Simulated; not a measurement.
## NiH2O2: tuning --threads

The system is NiH2O2.

```
CELL_PARAMETERS angstrom
3.12680 0.00000 0.00000
-1.56340 2.70789 0.00000
0.00000 0.00000 4.60600
ATOMIC_POSITIONS crystal
Ni 0.01360 0.01748 0.00620
O 0.66943 0.33305 0.77650
O 0.34382 0.67672 0.20834
H 0.65335 0.32993 0.55675
H 0.34118 0.66382 0.44521
```

The cell isn't the ideal one: atoms moved at random, drawn with an rms of 0.05 Å.

| Property | Result |
| --- | --- |
| Program | unnamed code |
| Task | tuning run |
| Functional | PBEsol |
| Potentials or basis | built-in PAW |
| Cutoff | 420 eV (not typed: the program's choice for these potentials) |
| k mesh | 7 × 7 × 4 |
| Occupations | gaussian, width 0.05 eV |
| Spin | collinear spin, ferromagnetic start |
| Starting moments | [1.0, 0.0, 0.0, 0.0, 0.0] μB |
| Hubbard terms | Ni d U = 7 eV |

These are the settings of the first run; the series varies --threads, with any setting tied to it.

Hardware: Arm Neoverse N1.

| --threads | energy less the last converged row (meV/atom) | SCF cycles | wall time (s) | peak memory (GiB) |
| --- | --- | --- | --- | --- |
| 56 | 0.00 | 16 | 2.3 | 0.95 |
| 32 | 0.00 | 16 | 2.8 | 0.76 |
| 16 | 0.00 | 16 | 4.3 | 0.63 |
| 8 | 0.00 | 16 | 8 | 0.55 |
| 4 | 0.00 | 16 | 14 | 0.5 |
| 2 | 0.00 | 16 | 27 | 0.47 |
| 1 | 0.00 | 16 | 52 | 0.46 |

Fastest here: 56 (2.3 s); slowest of those that converged: 1 (52 s). These are single runs, one after another on one machine, so differences under about a fifth mean little.

Caveat: the magnetic or orbital state may not be the lowest; a cell with one magnetic atom can't hold antiferromagnetic order, which such compounds often take. The state reached can hang on the start; a lower one may exist.
